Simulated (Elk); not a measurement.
# Eigenvalues along a path: LaHg2

```
cell (Å)
  4.9580 0.0000 0.0000
  -2.4790 4.2938 0.0000
  0.0000 0.0000 3.6400
atom  nuclear charge  fractional position
  1  57.00  0.0000 0.0000 0.0000
  2  80.00  0.3333 0.6667 0.5000
  3  80.00  0.6667 0.3333 0.5000
```

The cell is entry 1523851 of the Crystallography Open Database, unrelaxed.

Computed with Elk 11.2.3 (with local patches); functional PBE, scalar-relativistic. Settings: a Γ-centred 7×7×9 k mesh, Fermi–Dirac smearing of 0.054 eV, R·Kmax = 7.5, lmax = 8, sphere radii La 2.56, Hg 2.56 bohr, no spin polarisation. Methods: all-electron APW+lo with Dirac cores.

This run: 0.8 electrons a cell added on a uniform background.

Spin–orbit coupling is left out of the bands (the Dirac cores keep it), which matters for the heavy atoms. Elk's basis wasn't converged run by run.

Path points, in fractions of the reciprocal vectors: Γ (0.000, 0.000, 0.000), M (0.500, 0.000, 0.000), K (0.333, 0.333, 0.000), A (0.000, 0.000, 0.500), L (0.500, 0.000, 0.500), H (0.333, 0.333, 0.500). Levels in eV from the Fermi level; bands 8 to 38, counted from the lowest band of the run. The gap is zero.

```
# k(1/Å) point b8 b9 b10 b11 b12 b13 b14 b15 b16 b17 b18 b19 b20 b21 b22 b23 b24 b25 b26 b27 b28 b29 b30 b31 b32 b33 b34 b35 b36 b37 b38
0.000 Γ -16.96 -16.96 -16.41 -9.02 -8.17 -8.05 -8.05 -7.89 -7.89 -7.60 -7.60 -7.55 -7.20 -7.20 -1.43 -1.43 -0.81 -0.45 1.50 1.50 1.64 1.77 1.83 1.83 2.26 3.51 3.51 4.74 5.35 5.35 7.32
0.146 - -16.97 -16.96 -16.41 -8.94 -8.15 -8.15 -8.12 -7.92 -7.90 -7.58 -7.53 -7.51 -7.21 -7.20 -2.21 -1.37 -0.45 0.04 1.48 1.48 1.62 1.74 1.80 1.81 2.34 3.16 3.52 4.58 4.85 5.27 7.48
0.293 - -17.01 -16.96 -16.41 -8.74 -8.32 -8.29 -7.97 -7.95 -7.88 -7.62 -7.36 -7.32 -7.22 -7.16 -3.12 -1.18 -0.47 0.97 1.46 1.46 1.63 1.75 1.78 1.81 2.70 2.76 3.44 3.55 3.98 6.24 7.61
0.439 - -17.06 -16.97 -16.41 -8.64 -8.43 -8.41 -7.99 -7.82 -7.79 -7.64 -7.26 -7.15 -7.12 -7.04 -3.97 -0.91 -0.53 1.34 1.45 1.52 1.64 1.76 1.77 1.81 2.37 2.48 3.12 3.58 3.77 7.23 7.84
0.585 - -17.09 -16.97 -16.41 -8.73 -8.48 -8.37 -8.02 -7.78 -7.74 -7.55 -7.31 -7.09 -7.03 -6.44 -4.80 -0.64 -0.61 1.42 1.49 1.62 1.66 1.79 1.82 1.83 1.89 2.14 2.40 3.61 4.83 7.80 8.27
0.732 M -17.10 -16.97 -16.41 -8.78 -8.51 -8.33 -8.03 -7.80 -7.71 -7.52 -7.35 -7.08 -7.00 -5.76 -5.54 -0.69 -0.47 1.50 1.54 1.58 1.65 1.66 1.81 1.85 1.94 1.96 1.99 3.62 5.29 7.86 8.71
0.872 - -17.09 -16.98 -16.41 -8.79 -8.51 -8.34 -8.01 -7.80 -7.70 -7.61 -7.39 -7.05 -6.86 -5.61 -5.53 -1.51 -0.01 1.43 1.50 1.66 1.68 1.75 1.76 1.87 1.96 2.09 2.11 3.48 5.61 8.07 8.75
1.013 - -17.07 -17.01 -16.41 -8.83 -8.48 -8.38 -7.97 -7.80 -7.74 -7.68 -7.49 -7.02 -6.65 -5.45 -5.29 -2.47 0.21 1.39 1.46 1.68 1.68 1.70 1.83 1.92 1.96 2.19 2.40 3.13 6.56 8.56 8.63
1.154 K -17.04 -17.04 -16.41 -8.85 -8.43 -8.43 -7.96 -7.79 -7.79 -7.60 -7.60 -7.01 -6.57 -5.24 -5.24 -2.92 0.26 1.41 1.41 1.68 1.68 1.68 1.84 1.96 2.07 2.07 2.74 2.74 7.87 7.87 8.97
1.295 - -17.07 -17.02 -16.41 -8.82 -8.46 -8.40 -7.97 -7.78 -7.77 -7.70 -7.47 -7.02 -6.64 -5.82 -4.87 -2.55 0.20 1.37 1.48 1.66 1.68 1.69 1.83 1.85 1.95 2.35 2.45 3.09 6.54 8.14 8.84
1.436 - -17.07 -16.99 -16.41 -8.72 -8.45 -8.42 -7.98 -7.78 -7.75 -7.73 -7.35 -7.06 -6.82 -6.57 -4.37 -1.90 0.00 1.37 1.52 1.63 1.68 1.71 1.76 1.90 1.96 2.36 2.78 3.35 5.07 7.90 8.18
1.577 - -17.04 -16.97 -16.41 -8.63 -8.47 -8.37 -7.97 -7.85 -7.81 -7.68 -7.26 -7.15 -7.11 -7.05 -3.76 -1.41 -0.27 1.34 1.45 1.51 1.65 1.75 1.76 1.83 2.47 2.53 3.36 3.49 3.70 7.21 7.72
1.717 - -17.01 -16.96 -16.41 -8.76 -8.33 -8.27 -7.98 -7.94 -7.88 -7.61 -7.43 -7.29 -7.22 -7.15 -3.02 -1.29 -0.42 0.93 1.46 1.47 1.63 1.74 1.77 1.82 2.73 2.75 3.48 3.53 4.11 6.17 7.58
1.858 - -16.97 -16.96 -16.41 -8.94 -8.15 -8.13 -8.12 -7.91 -7.90 -7.57 -7.56 -7.50 -7.21 -7.19 -2.17 -1.37 -0.45 0.00 1.48 1.48 1.62 1.74 1.80 1.82 2.34 3.18 3.52 4.62 4.89 5.23 7.47
1.999 Γ -16.96 -16.96 -16.41 -9.02 -8.17 -8.05 -8.05 -7.89 -7.89 -7.60 -7.60 -7.55 -7.20 -7.20 -1.43 -1.43 -0.81 -0.45 1.50 1.50 1.64 1.77 1.83 1.83 2.26 3.51 3.51 4.74 5.35 5.35 7.32
2.143 - -16.95 -16.95 -16.49 -8.96 -8.09 -8.06 -8.06 -7.93 -7.93 -7.64 -7.64 -7.51 -7.21 -7.21 -1.32 -1.32 -0.76 -0.29 1.47 1.47 1.51 1.74 1.81 1.81 2.25 3.13 3.13 4.09 5.85 5.85 7.10
2.287 - -16.93 -16.93 -16.70 -8.83 -8.08 -8.08 -7.97 -7.97 -7.82 -7.69 -7.69 -7.37 -7.22 -7.22 -1.01 -1.01 -0.60 0.02 1.14 1.37 1.37 1.75 1.80 1.80 2.22 2.54 2.54 3.33 6.49 6.49 6.83
2.430 - -16.97 -16.89 -16.89 -8.69 -8.15 -8.15 -8.00 -8.00 -7.77 -7.77 -7.34 -7.22 -7.22 -7.19 -0.53 -0.53 -0.48 -0.31 1.12 1.16 1.16 1.75 1.81 1.81 2.14 2.14 2.17 3.38 5.65 5.65 6.89
2.574 - -17.22 -16.86 -16.86 -8.58 -8.24 -8.24 -8.00 -8.00 -7.84 -7.84 -7.22 -7.22 -7.00 -6.68 -1.67 0.03 0.03 0.11 0.87 0.87 1.40 1.78 1.86 1.86 1.99 1.99 2.06 4.23 4.75 4.75 5.41
2.718 - -17.40 -16.83 -16.83 -8.51 -8.30 -8.30 -8.00 -8.00 -7.89 -7.89 -7.23 -7.23 -6.86 -5.94 -2.81 0.54 0.54 0.65 0.65 0.65 1.52 1.78 1.82 1.93 1.93 1.94 1.94 3.95 3.95 4.36 5.57
2.862 A -17.46 -16.82 -16.82 -8.49 -8.33 -8.33 -8.00 -8.00 -7.91 -7.91 -7.24 -7.24 -6.80 -5.50 -3.38 0.57 0.57 0.76 0.76 1.13 1.48 1.55 1.78 1.91 1.91 2.03 2.03 3.56 3.56 3.97 6.61
3.008 - -17.46 -16.83 -16.82 -8.58 -8.31 -8.29 -8.16 -8.11 -7.71 -7.66 -7.30 -7.24 -6.80 -5.48 -3.20 -0.36 -0.04 0.88 0.89 1.18 1.55 1.75 1.89 1.89 1.91 1.95 2.12 3.83 4.26 4.42 6.49
3.155 - -17.44 -16.85 -16.83 -8.72 -8.32 -8.27 -8.20 -8.18 -7.45 -7.44 -7.36 -7.25 -6.80 -5.41 -2.72 -1.56 -0.75 0.32 1.14 1.45 1.55 1.72 1.84 1.91 1.94 2.16 2.29 4.55 5.20 5.79 6.10
3.301 - -17.43 -16.87 -16.84 -8.77 -8.44 -8.26 -8.22 -8.14 -7.55 -7.26 -7.20 -7.14 -6.80 -5.33 -2.53 -2.09 -1.38 -0.24 1.41 1.55 1.59 1.69 1.80 1.91 1.94 2.50 2.51 4.79 5.50 6.28 6.46
3.447 - -17.41 -16.89 -16.85 -8.72 -8.51 -8.37 -8.18 -8.14 -7.56 -7.27 -7.03 -7.02 -6.78 -5.26 -3.15 -1.81 -1.51 -0.59 1.50 1.58 1.68 1.70 1.78 1.90 1.98 2.71 3.18 3.88 5.29 6.49 7.00
3.594 L -17.41 -16.90 -16.86 -8.64 -8.53 -8.45 -8.16 -8.15 -7.55 -7.27 -7.00 -6.94 -6.76 -5.24 -3.36 -1.97 -1.31 -0.65 1.51 1.60 1.67 1.75 1.79 1.91 2.02 2.80 3.44 4.09 4.24 7.02 7.15
3.734 - -17.41 -16.90 -16.86 -8.67 -8.47 -8.44 -8.29 -7.99 -7.58 -7.24 -7.02 -6.99 -6.70 -5.22 -3.83 -1.37 -1.25 -0.74 1.51 1.59 1.67 1.71 1.78 1.90 1.98 3.06 3.42 3.87 4.01 6.34 7.51
3.875 - -17.40 -16.89 -16.87 -8.69 -8.41 -8.41 -8.38 -7.84 -7.65 -7.20 -7.05 -7.04 -6.60 -5.14 -4.46 -1.12 -0.91 -0.45 1.49 1.56 1.60 1.66 1.77 1.92 1.94 3.35 3.37 3.67 3.75 5.32 7.99
4.016 H -17.40 -16.88 -16.88 -8.69 -8.42 -8.39 -8.39 -7.73 -7.73 -7.18 -7.06 -7.06 -6.55 -4.91 -4.91 -1.01 -1.01 -0.01 1.49 1.49 1.55 1.66 1.77 1.92 1.92 3.34 3.36 3.36 4.42 4.42 8.01
4.157 - -17.40 -16.89 -16.87 -8.71 -8.40 -8.39 -8.39 -7.82 -7.67 -7.19 -7.07 -7.05 -6.60 -5.16 -4.44 -1.12 -0.94 -0.29 1.38 1.52 1.63 1.66 1.77 1.92 1.93 2.95 3.27 3.96 4.10 5.16 8.00
4.298 - -17.41 -16.89 -16.86 -8.77 -8.39 -8.36 -8.33 -7.94 -7.63 -7.22 -7.10 -7.07 -6.72 -5.27 -3.71 -1.55 -0.67 -0.64 1.25 1.52 1.66 1.66 1.77 1.91 1.92 2.61 2.90 4.39 5.07 5.74 7.26
4.439 - -17.43 -16.87 -16.84 -8.78 -8.35 -8.29 -8.28 -8.07 -7.57 -7.24 -7.24 -7.17 -6.79 -5.34 -2.74 -2.16 -0.72 -0.22 1.09 1.52 1.63 1.69 1.81 1.91 1.92 2.34 2.55 5.25 5.25 5.80 7.00
4.579 - -17.44 -16.84 -16.83 -8.71 -8.29 -8.27 -8.20 -8.20 -7.46 -7.44 -7.39 -7.24 -6.80 -5.42 -2.77 -1.59 -0.46 0.36 0.95 1.47 1.57 1.72 1.85 1.92 1.93 2.14 2.29 4.49 5.20 5.71 6.06
4.720 - -17.46 -16.83 -16.82 -8.57 -8.31 -8.29 -8.14 -8.12 -7.72 -7.68 -7.30 -7.24 -6.80 -5.48 -3.22 -0.34 0.04 0.84 0.90 1.18 1.55 1.75 1.87 1.89 1.91 1.95 2.11 3.82 4.21 4.39 6.50
4.861 A -17.46 -16.82 -16.82 -8.49 -8.33 -8.33 -8.00 -8.00 -7.91 -7.91 -7.24 -7.24 -6.80 -5.50 -3.38 0.57 0.57 0.76 0.76 1.13 1.48 1.55 1.78 1.91 1.91 2.03 2.03 3.56 3.56 3.97 6.61
```

Timing: the Elk run behind this (3 atoms in its input) needed 1.7 min of wall time on one thread of Intel Xeon Platinum 8175M (Skylake/Cascade Lake). Launch command: `OMP_NUM_THREADS=1 elk`. The host was shared with other jobs, which can slow a run.
